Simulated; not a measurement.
Input, command and steps of a relaxation.

```yaml
crystal:
  lattice:
    - [-2.0996596035, 2.0996596035, 5.5233682765]
    - [2.0996596035, -2.0996596035, 5.5233682765]
    - [2.0996596035, 2.0996596035, -5.5233682765]
  atoms:
    - { symbol: Sr, position: [0.0, 0.0, 0.0] }
    - { symbol: Ni, position: [0.75, 0.25, 0.5] }
    - { symbol: Ni, position: [0.25, 0.75, 0.5] }
    - { symbol: As, position: [0.6446910336, 0.6446910336, 0.0] }
    - { symbol: As, position: [0.3553089664, 0.3553089664, 0.0] }
basis:
  ecutwfc: 420
kpoints:
  mp_grid: { grid: [12, 12, 12] }
hamiltonian:
  xc: pbe
scf:
  occupations: { method: gaussian, width: 0.1 }
output:
  forces: true
  stress: true
  eigenvalues: true
relax:
  adjacent_minimum: "off"
  f_tol: 0.01
  max_steps: 30
  cell: { stress_tol: 0.1, fix: [volume] }
```

```bash
dft run input.yaml --threads 2 --pin off --max-ram 5120MiB --backend cpu --events-out ev --progress --plain --runs-dir out
```

Method: DFT PBE, scalar-relativistic, plane waves, PAW.

The volume is held at 1.06 times that of the relaxed cell.

Of 6 frames 5 are shown, positions in Å and forces in eV/Å; the SCF threshold varies from step to step. Steps run on the plane waves of an earlier cell, with a Pulay correction in the pressure. The basis is chosen afresh for the last frame, the zero of the energies, and at times for earlier ones too; energy and pressure step there, also at an unchanged geometry.

```xyz
5
Lattice="-2.0997 2.0997 5.5234 2.0997 -2.0997 5.5234 2.0997 2.0997 -5.5234" Properties=species:S:1:pos:R:3:forces:R:3 pbc="T T T" step=1 free_energy_over_end_meV_per_atom=1.67 pressure_GPa=-3.79
Sr    0.0000    0.0000    0.0000    0.0000    0.0000    0.0000
Ni    0.0000    2.0997    2.7617    0.0000    0.0000    0.0000
Ni    2.0997    0.0000    2.7617    0.0000    0.0000    0.0000
As    0.0000    0.0000    7.1217    0.0000    0.0000    0.1943
As    0.0000    0.0000    3.9250    0.0000    0.0000   -0.1943
5
Lattice="-2.0954 2.0954 5.5460 2.0954 -2.0954 5.5460 2.0954 2.0954 -5.5460" Properties=species:S:1:pos:R:3:forces:R:3 pbc="T T T" step=2 free_energy_over_end_meV_per_atom=0.53 pressure_GPa=-3.36
Sr    0.0000    0.0000    0.0000    0.0000    0.0000    0.0000
Ni    0.0000    2.0954    2.7730    0.0000    0.0000    0.0000
Ni    2.0954    0.0000    2.7730    0.0000    0.0000    0.0000
As    0.0000    0.0000    7.1665    0.0000    0.0000    0.0842
As    0.0000    0.0000    3.9254    0.0000    0.0000   -0.0842
5
Lattice="-2.0880 2.0880 5.5850 2.0880 -2.0880 5.5850 2.0880 2.0880 -5.5850" Properties=species:S:1:pos:R:3:forces:R:3 pbc="T T T" step=3 free_energy_over_end_meV_per_atom=0.07 pressure_GPa=-2.88
Sr    0.0000    0.0000    0.0000    0.0000    0.0000    0.0000
Ni    0.0000    2.0880    2.7925    0.0000    0.0000    0.0000
Ni    2.0880    0.0000    2.7925    0.0000    0.0000    0.0000
As    0.0000    0.0000    7.2320    0.0000    0.0000   -0.0278
As    0.0000    0.0000    3.9380    0.0000    0.0000    0.0278
5
Lattice="-2.0864 2.0864 5.5940 2.0864 -2.0864 5.5940 2.0864 2.0864 -5.5940" Properties=species:S:1:pos:R:3:forces:R:3 pbc="T T T" step=4 free_energy_over_end_meV_per_atom=0.03 pressure_GPa=-2.87
Sr    0.0000    0.0000    0.0000    0.0000    0.0000    0.0000
Ni    0.0000    2.0864    2.7970    0.0000    0.0000    0.0000
Ni    2.0864    0.0000    2.7970    0.0000    0.0000    0.0000
As    0.0000    0.0000    7.2422    0.0000    0.0000   -0.0176
As    0.0000    0.0000    3.9457    0.0000    0.0000    0.0176
5
Lattice="-2.0834 2.0834 5.6100 2.0834 -2.0834 5.6100 2.0834 2.0834 -5.6100" Properties=species:S:1:pos:R:3:forces:R:3 pbc="T T T" step=6 free_energy_over_end_meV_per_atom=0.00 pressure_GPa=-2.87
Sr    0.0000    0.0000    0.0000    0.0000    0.0000    0.0000
Ni    0.0000    2.0834    2.8050    0.0000    0.0000    0.0000
Ni    2.0834    0.0000    2.8050    0.0000    0.0000    0.0000
As    0.0000    0.0000    7.2606    0.0000    0.0000    0.0002
As    0.0000    0.0000    3.9595    0.0000    0.0000   -0.0002
```

Time: 2.4 min on 2 threads of Arm Neoverse V1, with other jobs on the host, peak memory 0.78 GiB.

Spin polarisation was left out, and a magnetic state may lie lower.